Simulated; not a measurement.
# CaSe: what symmetry allows forces and stress to be

```yaml
crystal:
  lattice:
    - [0.00000, 3.30314, 3.30313]
    - [3.36913, -0.06600, 3.36913]
    - [3.30314, 3.30313, 0.00000]
  atoms:
    - { symbol: Ca, position: [0.00525, 0.98425, 0.00525] }
    - { symbol: Se, position: [0.74475, 0.76575, 0.74475] }
```

Computed with DFT PBE, scalar-relativistic, plane waves, PAW.

Settings: cutoff 420 eV, Γ-centred mesh 6×6×6 on the computed 2-atom cell, Gaussian smearing of 0.02 eV; no spin polarisation.

This distorted cell has space group R3m, with 6 operations.

Question: Without a calculation: in which directions can each atom feel a force?

Answer: A force must be left unchanged by every operation that keeps its atom in place, so it lies in the space that those operations leave fixed. Atoms that the group maps onto each other feel forces of one size.
| atom | site symmetry | operations at the site | equivalent to atom | allowed force (Cartesian) |
| --- | --- | --- | --- | --- |
| Ca1 | 3m | 6 | 1 | along (0.58, -0.58, 0.58) |
| Se2 | 3m | 6 | 2 | along (0.58, -0.58, 0.58) |

That leaves 2 independent force components of 6, tied by 1 condition that the forces sum to zero, so 1 remains. A relaxation in this cell that keeps the symmetry moves the atoms in these directions alone.

Question: And the stress tensor?

Answer: It must be invariant under the point group, which leaves 2 independent components: xx = yy, xx = zz, yy = zz, yz = xy. Further linear relations between components hold in this frame.

Question: Do the computed values obey this?

Answer: Yes. Forces (eV/Å):
```
Ca1  0.245 -0.245  0.245
Se2 -0.245  0.245 -0.245
```

Stress (GPa, compression positive, xx yy zz yz xz xy): -0.79 -0.79 -0.79 0.91 -0.91 0.91. The program imposes the same operations on density, forces and stress, so this confirms the analysis and is no independent test of the calculation.

This zinc-blende form isn't the usual stable structure of the compound.

Timing: the PBE single point behind this (2 atoms in its input) took 6.7 s of wall time on one thread (processor not recorded). Launch command: `dft run input.yaml --threads 1 --pin off --max-ram 1331MiB --backend cpu --events-out ev --progress --plain --runs-dir out`. The program was a development build.
